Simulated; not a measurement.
## RuAs2: strain energy, fitted

RuAs2, Pnnm, a = 5.392 Å, b = 6.127 Å, c = 2.950 Å. The structure is a COD entry; whether it is the stable form wasn't checked. The program: LDA, PAW, 420 eV, Γ-centred 8×6×12 mesh on 6 atoms, Gaussian smearing 0.02 eV; no spin polarisation. Series: biaxial strain in the a-b plane, c and atoms relaxed; x is the strain in per cent. y is the free energy over the unstrained cell, V0 = 16.245 Å³/atom.

| x (%) | y (meV/atom) |
| --- | --- |
| -4.5 | ? |
| -3.0 | 44.94 |
| -1.5 | 10.82 |
| 0.0 | 0.00 |
| 1.5 | 9.97 |
| 3.0 | 38.15 |

Fit y = c2 x² + c3 x³ to the other rows, turn c2 into a modulus, and predict the missing energy.

Least squares on the rows shown. y = 4.6163 x² − 0.12574 x³. In eV per unit strain² c2 is 46.16; M is the biaxial modulus (E = M V0 ε²): 46.16 × 160.2 / (16.245) = 455 GPa. At x = -4.5 the fit asked for gives 104.94 meV/atom. The run gave 104.59 meV/atom, so the fit is 0.35 meV/atom too high, 0.33 % of the span of the series, against an rms of 0.006 meV/atom on the fitted rows. The row lies outside the fitted range. With a term in x⁴ added, a fit to the same known rows predicts 104.80 meV/atom, which recovers part of the miss; the known rows don't hold the rest.

1 further run of this set didn't finish or converge.

Run times: 12 of the runs behind this (inputs of 6 atoms) took 47 s to 5.7 min of wall time each (median 2.1 min), on one thread of Arm Neoverse V1. Among them: LDA single point, 47 s; LDA cell relaxation (5 runs), 4.1 to 5.7 min each. Each time covers all that its run computed. The hosts were shared, and the program was a development build.
